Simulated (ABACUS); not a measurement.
Here is an ABACUS 3.10.1 calculation.

File INPUT:

```
INPUT_PARAMETERS
suffix              InP
calculation         nscf
basis_type          pw
pseudo_dir          ./
symmetry            -1
dft_functional      MGGA_X_R2SCAN+MGGA_C_R2SCAN
ecutwfc             82.0
pseudo_rcut         7
nspin               1
nbands              28
ks_solver           dav
smearing_method     fd
smearing_sigma      0.00367493
scf_thr             1e-08
scf_nmax            100
mixing_type         broyden
mixing_beta         0.7
mixing_tau          1
init_chg            file
pw_diag_thr         1e-07
out_band            1
kpar                4
```

File STRU:

```
ATOMIC_SPECIES
In 114.8180 In_ONCV_PBE-1.2.upf
P 30.9738 P_ONCV_PBE-1.2.upf

LATTICE_CONSTANT
1.8897261246

LATTICE_VECTORS
4.1681106533 0.0000000000 0.0000000000
-2.0840553266 3.6096897115 0.0000000000
0.0000000000 0.0000000000 6.8399900700

ATOMIC_POSITIONS
Direct

In
0.0
2
0.3333333333 0.6666666667 0.0001962500 1 1 1
0.6666666667 0.3333333333 0.5001962500 1 1 1

P
0.0
2
0.3333333333 0.6666666667 0.3748047500 1 1 1
0.6666666667 0.3333333333 0.8748047500 1 1 1
```

KPT

```
K_POINTS
12
Line
0.00000000 0.00000000 0.00000000 10 // G
0.50000000 0.00000000 0.00000000 10 // M
0.33333333 0.33333333 0.00000000 10 // K
0.00000000 0.00000000 0.00000000 10 // G
0.00000000 0.00000000 0.50000000 10 // A
0.50000000 0.00000000 0.50000000 10 // L
0.33333333 0.33333333 0.50000000 10 // H
0.00000000 0.00000000 0.50000000 1 // A
0.50000000 0.00000000 0.50000000 10 // L
0.50000000 0.00000000 0.00000000 1 // M
0.33333333 0.33333333 0.00000000 10 // K
0.33333333 0.33333333 0.50000000 1 // H
```

Potentials or basis: SG15 ONCV 1.2 PBE, plane waves.

Command:

```bash
$ OMP_NUM_THREADS=1 mpirun -np 4 abacus > log
```

(1) What does it give for the band gap along the path?

Answers

(1) 0.69 eV, direct.

Caveat: the density is read from an earlier self-consistent run, whose mesh may be coarse; spin-orbit coupling is left out, which moves the levels of the heavy elements.

Run time: the ABACUS run behind this (4 atoms in its input, one SCF iteration) took 1.9 min (wall time) on 4 MPI ranks of AMD EPYC 7R43 (Zen 3). The host was shared with other jobs, which can slow a run.
